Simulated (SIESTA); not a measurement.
SrO under changes of volume

One of the cells (16.995 Å³/atom); the others are scaled copies at fixed shape and fractional positions:

```xyz
4
Lattice="3.5533 0.0000 0.0000 -1.7766 3.0772 0.0000 0.0000 0.0000 6.2173" Properties=species:S:1:pos:R:3 pbc="T T T"
Sr    1.7766    1.0257    4.6630
Sr    0.0000    2.0515    1.5543
O     0.0000    0.0000    3.1087
O     0.0000    0.0000    0.0000
```

Measurements of this composition are mostly on another form, of space group No. 225.

```yaml
Program: SIESTA 5.4.2
Functional: LDA
Potentials_or_basis: PseudoDojo 0.4 standard (LDA files)
Basis: DZP (energy shift 0.003 Ry; two zetas on semicore shells; d shell added on Sr)
Grid_cutoff: 800 Ry
Energy_shift: 0.003 Ry
k_mesh: 9 × 9 × 5
Occupations: fermi-dirac, width 0.05 eV
Spin: no spin polarisation
```

```csv
volume (Å³/atom),energy over the lowest point (meV/atom),pressure (GPa),gap on the mesh (eV)
15.976,0.00,0.7,2.91
16.316,?,?,?
16.656,6.24,-3.5,2.91
16.995,15.48,-5.2,2.90
17.335,28.20,-6.8,2.89
17.675,44.09,-8.2,2.78
18.015,62.74,-9.4,2.67
```

Q: What does the run at 16.316 Å³/atom give?

A: Energy over the lowest point 0.93 meV/atom; pressure -1.5 GPa; gap on the mesh 2.91 eV.

Worked out: A Birch-Murnaghan fit of order 3 (a polynomial in V^(-2/3)) to the other rows has its minimum at 16.08 Å³/atom with B0 = V·E''(V) = 106 GPa and B' = 4.4 at fixed shape and positions, which overstates the stiffness. It gives 0.92 meV/atom at 16.316 Å³/atom, against the run's 0.93, and -dE/dV = -1.5 GPa, against -1.5. A parabola through the other rows of the gap, of slope 0.762 eV per unit of ln V there, gives 2.93 eV, against the run's 2.91.

Energies are extrapolated to zero smearing.

Caveats: an odd mesh through Γ misses points on the zone boundary, where band edges often lie; the basis of atomic orbitals isn't converged, which shifts pressures, moduli and gaps. Spin-orbit coupling on Sr is left out.

Run times: 7 timed runs behind this (LDA single point; inputs of 4 atoms) needed 56 to 67 s of wall time each (median 62 s), on one thread of Intel Xeon 6975P-C (Granite Rapids). Launch command of the longest: `siesta SrO.fdf > SrO.out 2>&1`. The hosts were shared with other jobs.
